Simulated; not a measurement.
**Charge transition levels of the P on the Al site in AlGaP₂, term by term**

The calculation used DFT PBE, scalar-relativistic, plane waves, PAW. Settings: 420 eV cutoff, 2×2×2 k-mesh, shifted by half a step, Gaussian smearing of 0.01 eV, collinear spin in charge +1 alone.

Host crystal, relaxed:

```
Al Ga P
1.0
     3.89608    0.00000    0.00000
     0.00000    3.89608    0.00000
     0.00000    0.00000    5.50200
Al Ga P
1 1 2
Direct
  0.50000 0.50000 0.50000
  0.00000 0.00000 0.00000
  0.00000 0.50000 0.25116
  0.50000 0.00000 0.74884
```

The P on the Al site was set at (0.500, 0.500, 0.500) of the host cell, in a supercell of 32 sites (668 Å³), relaxed at fixed cell in each charge q. The host's Kohn–Sham gap is 1.63 eV and its static dielectric constant 11.6 (mean). For each charge: the supercell's free energy over the neutral one with q electrons exchanged at the valence band top, F(q) − F(0) + qE_v; the image-charge term; and the term that aligns the potential far from the defect with the host's.

| q | F(q) − F(0) + qE_v (eV) | image charge (eV) | alignment (eV) |
| --- | --- | --- | --- |
| +2 | -2.519 | 0.821 | -0.053 |
| +1 | -1.272 | 0.205 | 0.032 |
| 0 | 0.000 | 0.000 | 0.000 |

**Question.** Add the terms and find the levels between neighbouring charges, ε(q/q′) = [A(q′) − A(q)]/(q − q′), with and without the two corrections.

**Answer.** A(q): -1.751 eV for +2, -1.035 eV for +1, 0.000 eV for 0.
| level | corrected (eV over E_v) | uncorrected (eV) |
| --- | --- | --- |
| (+2/+1) | 0.72 | 1.25 |
| (+1/0) | 1.03 | 1.27 |

As a check, a point charge in a simple cubic cell of this volume has q²αe²/(2εL) = 0.202 q² eV (e² = 14.40 eV Å, α = 2.837, L = 8.74 Å); the shape of the real cell can change it somewhat. The term grows as q², so it pushes donor levels down and acceptor levels up. The program doubts the alignment for q = +2, +1, so levels beside it are uncertain by about that term.

**Question.** Which of these charges is lowest with the Fermi level at the valence band top, at mid-gap and at the conduction band bottom?

**Answer.** The line A(q) + qE_F that lies lowest gives the charge: +2 at E_F = 0.00 eV, +1 at E_F = 0.82 eV, 0 at E_F = 1.63 eV. In charge +1 the cell has partly filled levels, from a carrier spread over the host's bands, a defect level that the small cell broadens into a band, or a degenerate defect level that the symmetric start can't split, so the levels beside it are doubtful. Charges beyond those computed could lie lower near the band edges.

**Question.** The neutral defect forms at 3.11 eV with atoms taken from and returned to the elements. What are the formation energies at those three Fermi levels, and what share of sites would hold the defect at 1200 K with E_F at mid-gap, if the host still stood at that temperature?

**Answer.** E_f = E_f(0) + A(q) + qE_F = 1.36, 2.89, 3.11 eV. In the dilute limit the share is exp(−E_f/k_BT) = exp(−2.889/0.1034) = 7.4×10⁻¹³, leaving out degeneracy and vibrational entropy. Both elements stand at their elemental potentials, a limit that the host or competing compounds often put out of reach. The small cell and the narrow Kohn–Sham gap leave errors of tenths of an eV or more, which change the share by orders of magnitude.

Cost: 7 of the runs behind this took 1.9 s to 2.7 min of wall time each (median 28 s), on 1 to 4 threads of Arm Neoverse V1 or Arm Neoverse V2 (where recorded). For example: PBE single point, 7.1 s on 4 threads; PBE relaxation (3 runs), 55 s to 2.7 min each on 4 threads. Launch command of the longest: `dft run input.yaml --threads 4 --pin off --max-ram 6144MiB --backend cpu --events-out ev --progress --plain --runs-dir out`. Each time covers all that its run computed. Some machines were shared, and the program was a development build.
